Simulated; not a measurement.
Relax this structure to zero stress and force, keeping its symmetry:

```cif
data_structure
_symmetry_space_group_name_H-M 'R-3m:H'
_symmetry_Int_Tables_number 166
_cell_length_a 3.1764
_cell_length_b 3.1764
_cell_length_c 16.4136
_cell_angle_alpha 90.000
_cell_angle_beta 90.000
_cell_angle_gamma 120.000
_cell_volume 143.42
loop_
_atom_site_label
_atom_site_type_symbol
_atom_site_symmetry_multiplicity
_atom_site_Wyckoff_symbol
_atom_site_fract_x
_atom_site_fract_y
_atom_site_fract_z
_atom_site_occupancy
Na1 Na 3 b 0.66667 0.33333 0.83333 1
Sc1 Sc 3 a 0.00000 0.00000 0.00000 1
O1 O 6 c 0.33333 0.66667 0.93249 1
```

Level of theory: DFT PBE, scalar-relativistic, plane waves, PAW.

Cutoff 420 eV; k points 9×9×9 on the computed 4-atom cell (Γ-centred); Gaussian smearing, width 0.02 eV; no spin polarisation.

Problem. What does it relax to?

Solution. The volume goes up by 0.03 Å³/atom to 11.98 Å³/atom, and the energy changes by under 0.1 meV/atom. Final structure:
```yaml
crystal:
  lattice:
    - [1.58962, 0.91777, 5.47445]
    - [-1.58962, 0.91777, 5.47445]
    - [0.00000, -1.83553, 5.47445]
  atoms:
    - { symbol: Na, position: [0.50000, 0.50000, 0.50000] }
    - { symbol: Sc, position: [0.00000, 0.00000, 0.00000] }
    - { symbol: O, position: [0.26576, 0.26576, 0.26576] }
    - { symbol: O, position: [0.73424, 0.73424, 0.73424] }
```

Cost: 1 run of about 0.68 core-minutes, on Intel Xeon Processor @ 2.50GHz (Skylake/Cascade Lake) (shared hosts).